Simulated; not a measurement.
Theory: DFT PBE, scalar-relativistic, plane waves, PAW.

Settings: cutoff 420 eV, Γ-centred mesh 18×18×18 on the computed 3-atom cell, Gaussian smearing of 0.10 eV; no spin polarisation.

Structure with the computed forces (eV/Å) in the last three columns:

```xyz
3
Lattice="-1.5800 1.5800 3.9750 1.5800 -1.5800 3.9750 1.5800 1.5800 -3.9750" Properties=species:S:1:pos:R:3:forces:R:3 pbc="T T T" pressure_GPa=0.40
Ta    0.0000    0.0000    0.0000    0.0000    0.0000    0.0000
Ni    0.0000    0.0000    2.6474    0.0000    0.0000    0.0850
Ni    0.0000    0.0000    5.3027    0.0000    0.0000   -0.0850
```

Stress tensor (GPa, compression positive):

```
 1.22  0.00  0.00
 0.00  1.22  0.00
 0.00  0.00 -1.25
```

Spin–orbit coupling is left out, which can shift energies with elements as heavy as these.

The PBE single point behind this (3 atoms in its input) took 16 s (wall time) on one thread (processor not recorded). The program was a development build.
